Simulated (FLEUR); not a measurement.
# Sn2Ir (Fm-3m) in FLEUR: further runs, part 2 of 2

FLEUR MaX-R8.1 (later development tree). Earlier steps stand in the parts before.

## 3. Equation of state, r2SCAN, 19.94 Å³/atom (volume scaled by 0.94)

Changes to inp.xml since step 2:

```diff
@@ -6,3 +6,3 @@
    <calculationSetup>
-      <cutoffs Kmax="4.41" Gmax="13.7" GmaxXC="13.7" numbands="0"/>
+      <cutoffs Kmax="4.56" Gmax="14.1" GmaxXC="14.1" numbands="0"/>
       <scfLoop itmax="80" minDistance="0.0001" maxIterBroyd="30" imix="Anderson" alpha="0.05" precondParam="0.0" spinf="2.0" sdNocoIR="T"/>
@@ -27,3 +27,3 @@
       <xi:include xmlns:xi="http://www.w3.org/2001/XInclude" href="sym.xml"> </xi:include>
-      <bulkLattice scale="1.0">
+      <bulkLattice scale="0.9795861087">
          <bravaisMatrix>
@@ -37,3 +37,3 @@
       <species name="Iridium (Ir)" element="Ir" atomicNumber="77">
-         <mtSphere radius="2.59" gridPoints="857" logIncrement="0.016"/>
+         <mtSphere radius="2.51" gridPoints="857" logIncrement="0.016"/>
          <atomicCutoffs lmax="10" lnonsphr="10"/>
@@ -55,3 +55,3 @@
       <species name="Tin (Sn)" element="Sn" atomicNumber="50">
-         <mtSphere radius="2.22" gridPoints="735" logIncrement="0.017"/>
+         <mtSphere radius="2.15" gridPoints="735" logIncrement="0.017"/>
          <atomicCutoffs lmax="9" lnonsphr="9"/>
```

Potentials or basis: all-electron, FLAPW.

Launch:

```sh
$ inpgen -f crystal.txt -profile fastHighL
$ # inp.xml edited to the form shown
$ fleur_MPI
```

Standard output:

```text
Welcome to FLEUR        (www.flapw.de)
      MaX-Release 8.1          (www.max-centre.eu)
 func_ids         498         497         498         497
 MetaGGA potential functional detected - V_tau will be computed
 Auxiliary Potential for radial basis: exchange=         117  correlation=         130
The functional 'Re-regularized SCAN exchange by Furness et al' is an exchange functional, it belongs to the 'MGGA' family and is defined in the reference(s):
[1] J. W. Furness, A. D. Kaplan, J. Ning, J. P. Perdew, and J. Sun.,  J. Phys. Chem. Lett. 11, 8208-8215 (2020)
[2] J. W. Furness, A. D. Kaplan, J. Ning, J. P. Perdew, and J. Sun.,  J. Phys. Chem. Lett. 11, 9248-9248 (2020)
The functional 'Re-regularized SCAN correlation by Furness et al' is a correlation functional, it belongs to the 'MGGA' family and is defined in the reference(s):
[1] J. W. Furness, A. D. Kaplan, J. Ning, J. P. Perdew, and J. Sun.,  J. Phys. Chem. Lett. 11, 8208-8215 (2020)
[2] J. W. Furness, A. D. Kaplan, J. Ning, J. P. Perdew, and J. Sun.,  J. Phys. Chem. Lett. 11, 9248-9248 (2020)
 Using same functional for VXC and EXC

 ========== k-point set info ==========
 Selected k-point list: default-1
 k-point list type: mesh
 7 x 7 x 7
 Number of k points: 20

 ------------Calculation Setup---------------------------
 Number of MPI-tasks      :            1
 Number of PE/node        :            1
 Number of OMP-threads    :            1
 Most efficient MPI parallelization for:
           1           2           4           5          10          20
 Additional eigenvalue parallelization possible
 Number of basis functions:          805
 Approximate size of matrices (H+S) per k-point:         0.010 GB
 --------------------------------------------------------
The functional 'Hammer, Hansen, and Norskov' is an exchange functional, it belongs to the 'GGA' family and is defined in the reference(s):
[1] B. Hammer, L. B. Hansen, and J. K. Nørskov.,  Phys. Rev. B 59, 7413 (1999)
The functional 'Perdew, Burke & Ernzerhof' is a correlation functional, it belongs to the 'GGA' family and is defined in the reference(s):
[1] J. P. Perdew, K. Burke, and M. Ernzerhof.,  Phys. Rev. Lett. 77, 3865 (1996)
[2] J. P. Perdew, K. Burke, and M. Ernzerhof.,  Phys. Rev. Lett. 78, 1396 (1997)
 Using same functional for VXC and EXC
 Using auxiliary GGA potential for the first iteration of MetaGGA calculation.
 Reset of history
 Reset of history
 Iteration:     1   Distance:      40.94822765 me/bohr^3
The functional 'Hammer, Hansen, and Norskov' is an exchange functional, it belongs to the 'GGA' family and is defined in the reference(s):
[1] B. Hammer, L. B. Hansen, and J. K. Nørskov.,  Phys. Rev. B 59, 7413 (1999)
The functional 'Perdew, Burke & Ernzerhof' is a correlation functional, it belongs to the 'GGA' family and is defined in the reference(s):
[1] J. P. Perdew, K. Burke, and M. Ernzerhof.,  Phys. Rev. Lett. 77, 3865 (1996)
[2] J. P. Perdew, K. Burke, and M. Ernzerhof.,  Phys. Rev. Lett. 78, 1396 (1997)
 Using same functional for VXC and EXC
 Iteration:     2   Distance:      38.61469388 me/bohr^3
The functional 'Hammer, Hansen, and Norskov' is an exchange functional, it belongs to the 'GGA' family and is defined in the reference(s):
[1] B. Hammer, L. B. Hansen, and J. K. Nørskov.,  Phys. Rev. B 59, 7413 (1999)
The functional 'Perdew, Burke & Ernzerhof' is a correlation functional, it belongs to the 'GGA' family and is defined in the reference(s):
[1] J. P. Perdew, K. Burke, and M. Ernzerhof.,  Phys. Rev. Lett. 77, 3865 (1996)
[2] J. P. Perdew, K. Burke, and M. Ernzerhof.,  Phys. Rev. Lett. 78, 1396 (1997)
 Using same functional for VXC and EXC
 Iteration:     3   Distance:      36.48331972 me/bohr^3
The functional 'Hammer, Hansen, and Norskov' is an exchange functional, it belongs to the 'GGA' family and is defined in the reference(s):
[1] B. Hammer, L. B. Hansen, and J. K. Nørskov.,  Phys. Rev. B 59, 7413 (1999)
The functional 'Perdew, Burke & Ernzerhof' is a correlation functional, it belongs to the 'GGA' family and is defined in the reference(s):
[1] J. P. Perdew, K. Burke, and M. Ernzerhof.,  Phys. Rev. Lett. 77, 3865 (1996)
[2] J. P. Perdew, K. Burke, and M. Ernzerhof.,  Phys. Rev. Lett. 78, 1396 (1997)
 Using same functional for VXC and EXC
 Iteration:     4   Distance:      18.17302230 me/bohr^3
The functional 'Hammer, Hansen, and Norskov' is an exchange functional, it belongs to the 'GGA' family and is defined in the reference(s):
[1] B. Hammer, L. B. Hansen, and J. K. Nørskov.,  Phys. Rev. B 59, 7413 (1999)
The functional 'Perdew, Burke & Ernzerhof' is a correlation functional, it belongs to the 'GGA' family and is defined in the reference(s):
[1] J. P. Perdew, K. Burke, and M. Ernzerhof.,  Phys. Rev. Lett. 77, 3865 (1996)
[2] J. P. Perdew, K. Burke, and M. Ernzerhof.,  Phys. Rev. Lett. 78, 1396 (1997)
 Using same functional for VXC and EXC
 Iteration:     5   Distance:       7.56592364 me/bohr^3
The functional 'Hammer, Hansen, and Norskov' is an exchange functional, it belongs to the 'GGA' family and is defined in the reference(s):
[... 53 lines left out ...]
 Using same functional for VXC and EXC
 Iteration:    13   Distance:       0.00669145 me/bohr^3
The functional 'Hammer, Hansen, and Norskov' is an exchange functional, it belongs to the 'GGA' family and is defined in the reference(s):
[1] B. Hammer, L. B. Hansen, and J. K. Nørskov.,  Phys. Rev. B 59, 7413 (1999)
The functional 'Perdew, Burke & Ernzerhof' is a correlation functional, it belongs to the 'GGA' family and is defined in the reference(s):
[1] J. P. Perdew, K. Burke, and M. Ernzerhof.,  Phys. Rev. Lett. 77, 3865 (1996)
[2] J. P. Perdew, K. Burke, and M. Ernzerhof.,  Phys. Rev. Lett. 78, 1396 (1997)
 Using same functional for VXC and EXC
 Iteration:    14   Distance:       0.00155278 me/bohr^3
The functional 'Hammer, Hansen, and Norskov' is an exchange functional, it belongs to the 'GGA' family and is defined in the reference(s):
[1] B. Hammer, L. B. Hansen, and J. K. Nørskov.,  Phys. Rev. B 59, 7413 (1999)
The functional 'Perdew, Burke & Ernzerhof' is a correlation functional, it belongs to the 'GGA' family and is defined in the reference(s):
[1] J. P. Perdew, K. Burke, and M. Ernzerhof.,  Phys. Rev. Lett. 77, 3865 (1996)
[2] J. P. Perdew, K. Burke, and M. Ernzerhof.,  Phys. Rev. Lett. 78, 1396 (1997)
 Using same functional for VXC and EXC
 Iteration:    15   Distance:       0.00136112 me/bohr^3
The functional 'Hammer, Hansen, and Norskov' is an exchange functional, it belongs to the 'GGA' family and is defined in the reference(s):
[1] B. Hammer, L. B. Hansen, and J. K. Nørskov.,  Phys. Rev. B 59, 7413 (1999)
The functional 'Perdew, Burke & Ernzerhof' is a correlation functional, it belongs to the 'GGA' family and is defined in the reference(s):
[1] J. P. Perdew, K. Burke, and M. Ernzerhof.,  Phys. Rev. Lett. 77, 3865 (1996)
[2] J. P. Perdew, K. Burke, and M. Ernzerhof.,  Phys. Rev. Lett. 78, 1396 (1997)
 Using same functional for VXC and EXC
 Iteration:    16   Distance:       0.00008046 me/bohr^3

 ********************************************************************
 Run finished successfully
 Stop message:
   all done
 ********************************************************************
```

It took 1.8 min on 1 thread of Arm Neoverse V1, shared host; peak memory 0.09 GiB.

Results:

```
Free energy                                           : -822189.5541 eV
Band gap on the k mesh                                : none (metal or under the smearing width)
Valence electrons inside the program's atomic spheres : Ir 29.79; Sn 18.99 (radii Ir 2.51, Sn 2.15 bohr)
```

Caveat: the meta-GGA is that of a development version, with a GGA for the radial functions and cores and without core tails.

## 4. Equation of state, r2SCAN, 20.37 Å³/atom (volume scaled by 0.96)

Changes to inp.xml since step 3:

```diff
@@ -27,3 +27,3 @@
       <xi:include xmlns:xi="http://www.w3.org/2001/XInclude" href="sym.xml"> </xi:include>
-      <bulkLattice scale="0.9795861087">
+      <bulkLattice scale="0.9864848297">
          <bravaisMatrix>
```

Launch:

```sh
$ inpgen -f crystal.txt -profile fastHighL
$ # inp.xml edited to the form shown
$ fleur_MPI
```

Wall time 1.9 min (1 thread of Arm Neoverse V1, shared host); peak memory 0.1 GiB.

The run converged. Its results:

```
Free energy                                           : -822189.6330 eV
Band gap on the k mesh                                : none (metal or under the smearing width)
Valence electrons inside the program's atomic spheres : Ir 29.75; Sn 18.98 (radii Ir 2.51, Sn 2.15 bohr)
```

Caveat: the meta-GGA is that of a development version, with a GGA for the radial functions and cores and without core tails.

## 5. Equation of state, r2SCAN, 21.22 Å³/atom

Changes to inp.xml since step 4:

```diff
@@ -27,3 +27,3 @@
       <xi:include xmlns:xi="http://www.w3.org/2001/XInclude" href="sym.xml"> </xi:include>
-      <bulkLattice scale="0.9864848297">
+      <bulkLattice scale="1.0000000000">
          <bravaisMatrix>
```

Launch:

```sh
$ inpgen -f crystal.txt -profile fastHighL
$ # inp.xml edited to the form shown
$ fleur_MPI
```

Wall time 2.1 min (1 thread of Arm Neoverse V1, shared host); peak memory 0.09 GiB.

It converged, with:

- Free energy: -822189.7077 eV
- Band gap on the k mesh: none (metal or under the smearing width)
- Valence electrons inside the program's atomic spheres: Ir 29.67; Sn 18.95 (radii Ir 2.51, Sn 2.15 bohr)

Caveat: the meta-GGA is that of a development version, with a GGA for the radial functions and cores and without core tails.

## 6. Equation of state, r2SCAN, 22.07 Å³/atom (volume scaled by 1.04)

Changes to inp.xml since step 5:

```diff
@@ -27,3 +27,3 @@
       <xi:include xmlns:xi="http://www.w3.org/2001/XInclude" href="sym.xml"> </xi:include>
-      <bulkLattice scale="1.0000000000">
+      <bulkLattice scale="1.0131594038">
          <bravaisMatrix>
```

Potentials or basis: all-electron, FLAPW.

Launch:

```sh
$ inpgen -f crystal.txt -profile fastHighL
$ # inp.xml edited to the form shown
$ fleur_MPI
```

Run time: 2.1 min. Hardware: 1 thread of Arm Neoverse V1, shared host; peak memory 0.09 GiB.

It converged, with:

* Free energy: -822189.6917 eV
* Band gap on the k mesh: none (metal or under the smearing width)
* Valence electrons inside the program's atomic spheres: Ir 29.60; Sn 18.93 (radii Ir 2.51, Sn 2.15 bohr)

Caveat: the meta-GGA is that of a development version, with a GGA for the radial functions and cores and without core tails.

## 7. Equation of state, r2SCAN, 22.49 Å³/atom (volume scaled by 1.06)

Changes to inp.xml since step 6:

```diff
@@ -27,3 +27,3 @@
       <xi:include xmlns:xi="http://www.w3.org/2001/XInclude" href="sym.xml"> </xi:include>
-      <bulkLattice scale="1.0131594038">
+      <bulkLattice scale="1.0196128224">
          <bravaisMatrix>
```

Launch:

```sh
$ inpgen -f crystal.txt -profile fastHighL
$ # inp.xml edited to the form shown
$ fleur_MPI
```

Wall time 2.3 min (1 thread of Arm Neoverse V1, shared host); peak memory 0.1 GiB.

The run converged. Its results:

```yaml
Free_energy: -822189.6555 eV
Band_gap_on_the_k_mesh: none (metal or under the smearing width)
Valence_electrons_inside_the_program's_atomic_spheres: Ir 29.56; Sn 18.92 (radii Ir 2.51, Sn 2.15 bohr)
```

Caveat: the meta-GGA is that of a development version, with a GGA for the radial functions and cores and without core tails.

## 8. Equation of state, r2SCAN

Potentials or basis: all-electron, FLAPW.

This step only gathers the single runs of the series.

What came out:

```yaml
Equilibrium_volume: 21.47 Å³/atom
Bulk_modulus: 134 GPa
```

Energy against volume, from the lowest point:
| volume (Å³/atom) | energy (meV/atom) |
| --- | --- |
| 19.944 | 51.20 |
| 20.368 | 24.89 |
| 21.217 | 0.00 |
| 22.065 | 5.32 |
| 22.490 | 17.37 |

Caveat: the meta-GGA is that of a development version, with a GGA for the radial functions and cores and without core tails. The run has no spin-orbit coupling, so splittings on Ir are missing.
